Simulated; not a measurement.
# AgAu3: the change of phonon entropy and phonon heat capacity with temperature

Harmonic vibrational free energy, entropy and heat capacity at constant volume, per atom, from the force constants of a q mesh, imaginary modes left out; plane waves with PAW datasets, Gamma-centred k mesh. The results are calculated, by an electronic-structure code.

Structure of every row (space group Pm-3m, No. 221):
```
CELL_PARAMETERS angstrom
4.17940 0.00000 0.00000
0.00000 4.17940 0.00000
0.00000 0.00000 4.17940
ATOMIC_POSITIONS crystal
Ag 0.50000 0.50000 0.50000
Au 0.50000 0.00000 0.00000
Au 0.00000 0.50000 0.00000
Au 0.00000 0.00000 0.50000
```

Settings of every row: functional PBE; dispersion none; spin none; wave cutoff 420 eV; k mesh 10x10x10; occupations fermi dirac; smearing width 0.15 eV; volume over rest 1.02; phonon method linear response; q mesh 2x2x2.

Limits: coarse q mesh; metal sensitive to the k mesh; no spin-orbit coupling, which can matter with elements this heavy; the cell comes from a prototype or a list of computed structures and needn't be the stable phase.

| row | temperature (K) | phonon entropy (kB/atom) | phonon heat capacity (kB/atom) | phonon free energy (meV/atom) |
| --- | --- | --- | --- | --- |
| 1 | 200 | 4.865 | 2.904 | -30.4 |
| 2 | 300 | 6.054 | 2.956 | -77.8 |
| 3 | 400 | 6.907 | 2.975 | -133.8 |
| 4 | 500 | 7.572 | 2.984 | -196.3 |
| 5 | 600 | 8.117 | 2.989 | -264 |
| 6 | 700 | 8.578 | 2.992 | -336 |
| 7 | 800 | ? | ? | ? |
| 8 | 900 | 9.33 | 2.995 | -490.6 |
| 9 | 1000 | 9.646 | 2.996 | -572.4 |

Question: what phonon entropy and phonon heat capacity should row 7 give?

Worked fit of phonon entropy. Entropy rises as the heat capacity times the change of ln T, so take t = ln(T / 300 K). The shown rows have t = -0.4055, 0, 0.2877, 0.5108, 0.6931, 0.8473, 1.0986, 1.204. Least squares give phonon entropy = 6.0567 + 2.95278 × t + 0.02453 × t² kB/atom; a straight line predicts inner rows, each left out in turn, worse (root mean square 0.0061 against 0.0022 kB/atom). The rows lie off it by 0.002, -0.003, -0.001, 0.001, 0.002, 0.002, 0.000, -0.001. The slope at t = 0, 2.95 kB/atom, estimates the heat capacity at 300 K. The withheld row has t = 0.9808, so the fit gives 6.0567 + 2.95278 × (0.9808) + 0.02453 × (0.9808)² = 8.976 kB/atom.

The calculation gave 8.977 kB/atom. The fit lies 0.001 kB/atom (0.021 % of the column's range) below it, one unit of the last digit.

Worked fit of phonon heat capacity. At high temperature a harmonic heat capacity falls short of its limit by a term in 1/T², so take t = (100 K / T)². The shown rows have t = 0.25, 0.11111, 0.0625, 0.04, 0.02778, 0.02041, 0.01235, 0.01. Least squares give phonon heat capacity = 3.0001 − 0.407 × t + 0.09 × t² kB/atom; a straight line predicts inner rows, each left out in turn, worse (root mean square 0.00053 against 0.00011 kB/atom). All shown rows lie on it to the printed digit. The constant, 3.0001 kB/atom, is to be held against the harmonic limit of 3 k_B an atom. The withheld row has t = 0.01562, so the fit gives 3.0001 − 0.407 × (0.01562) + 0.09 × (0.01562)² = 2.994 kB/atom.

The calculation gave 2.994 kB/atom. The fit meets it to the printed digit.

The other values of row 7: phonon free energy -411.7 meV/atom.

The PBE phonon run behind this needed 12 min (wall time) on 2 threads of Arm Neoverse V1, with a peak memory of 1.8 GiB. Command: `dft run input.yaml --threads 2 --pin off --max-ram 6144MiB --backend cpu --events-out ev --progress --plain --runs-dir out`. The host was shared, so the time is rough. The program was a development build.
